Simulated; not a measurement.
Run this with the DFT code, driven from Python and show what comes out.

`sc2in.py`
```python
"""Heat of formation of Sc2In at zero temperature, after relaxing atoms and volume at fixed cell shape."""

from collections import Counter
import warnings

import dft as az
import numpy as np


def ground_state(name, crystal):
    calc = (
        crystal.calculation()
        .functional("PBEsol")
        .mixing("msr1", beta=0.1)
        .basis(380)
        .kpoints(spacing=0.39)
        .occupations("fermi_dirac", width=0.1)
        .stress()
    )
    calc = calc.relax(force_tolerance=0.02, fix_cell=["shape"])
    return calc.run()


def counts(outcome):
    return Counter(site.symbol for site in outcome.lattice.sites)

def formation_energy(outcome, mu):
    n = counts(outcome)
    return (outcome.report["energy_sigma0_ev"] - sum(k * mu[element] for element, k in n.items())) / sum(n.values())


def volume_per_atom(outcome):
    return abs(np.linalg.det(outcome.lattice.cell_ang)) / len(outcome.lattice.sites)


def main() -> None:
    warnings.simplefilter("ignore", az.DeckWarning)

    phases = {}
    sc2in = (
        az.Lattice.from_parameters(5.04304, 5.04304, 6.30227, alpha=90, beta=90, gamma=120)
        .space_group(194)
        .atom("Sc", [0.0, 0.0, 0.0])
        .atom("Sc", [1 / 3, 2 / 3, 0.75])
        .atom("In", [1 / 3, 2 / 3, 0.25])
    )
    phases["Sc2In"] = sc2in
    sc = (
        az.Lattice.from_parameters(3.309, 3.309, 5.2733, alpha=90.0, beta=90.0, gamma=120.0)
        .atom("Sc", [1 / 3, 2 / 3, 0.25])
        .atom("Sc", [2 / 3, 1 / 3, 0.75])
    )
    phases["Sc"] = sc
    in_cell = (
        az.Lattice.from_parameters(3.25094, 3.25094, 4.9474, alpha=90, beta=90, gamma=90)
        .space_group(139, hermann_mauguin="I4/mmm")
        .atom("In", [0.0, 0.0, 0.0])
        .primitive()
    )
    phases["In"] = in_cell

    done = {name: ground_state(name, crystal) for name, crystal in phases.items()}

    # chemical potentials of the elements at zero temperature
    references = {"Sc": "Sc", "In": "In"}
    mu = {element: done[name].report["energy_sigma0_ev"] / len(done[name].lattice.sites) for element, name in references.items()}

    target = done["Sc2In"]
    heat = formation_energy(target, mu)
    n = counts(target)
    print("cell content:", dict(n), " volume", round(volume_per_atom(target), 3), "A^3/atom")
    print("formation energy", round(heat, 4), "eV/atom,", round(heat * sum(n.values()), 4), "eV per cell")
    print("bound against the elements" if heat < 0 else "unbound against the elements")


if __name__ == "__main__":
    main()
```

```console
$ python sc2in.py
cell content: {<Element.SC: 'Sc'>: 4, <Element.IN: 'In'>: 2}  volume 22.321 A^3/atom
formation energy -0.4295 eV/atom, -2.577 eV per cell
bound against the elements
```

Notes:
- The settings weren't tested for convergence.
- The cutoff lies under the one recommended for these potentials.
- For the metals among these phases the mesh is modest: differences between phases can be off by up to 40 meV an atom.
- Atoms and volume are relaxed with the cell's shape held, which in cells of lower than cubic symmetry can hide stresses and shift volumes.
- The cells come from databases of deposited and of computed structures, and not all need be stable phases.
- The compound is the structure given, not necessarily its lowest; energies are at zero temperature, with no correction for gases. A semilocal functional's error on such energies is often 0.05 to 0.1 eV an atom, and 0.1 to 0.3 eV against gases such as O2 or F2.
- The script silences the warnings on its input, which a real study should read.
- Finished in 28 s on 1 thread of Arm Neoverse V1 (shared host), peak memory 0.47 GiB.
